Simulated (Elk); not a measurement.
The system is RbBr.

```
CELL_PARAMETERS angstrom
0.00000 3.42700 3.42700
3.42700 0.00000 3.42700
3.42700 3.42700 0.00000
ATOMIC_POSITIONS crystal
Rb 0.00000 0.00000 0.00000
Br 0.50000 0.50000 0.50000
```

Base run:

* Program: Elk 11.2.3 (patched build)
* Functional: PBEsol
* Potentials or basis: APW+lo
* rgkmax: 8
* k mesh: 7 × 7 × 7
* Occupations: fermi-dirac, width 0.05 eV
* Spin: no spin polarisation

Its results: band gap on the k mesh 4.23 eV, direct.

After a change of settings the same cell gave: band gap on the k mesh 3.95 eV, direct. Which change was it?
A. functional from PBEsol to TB-mBJ
B. functional from PBEsol to LDA
C. functional from PBEsol to PBE

B.

Cost: 4 timed runs behind this (inputs of 2 atoms) took 7.7 to 35 s of wall time each, on 2 threads of AMD EPYC 9R45 (Zen 5). The hosts were shared with other jobs.
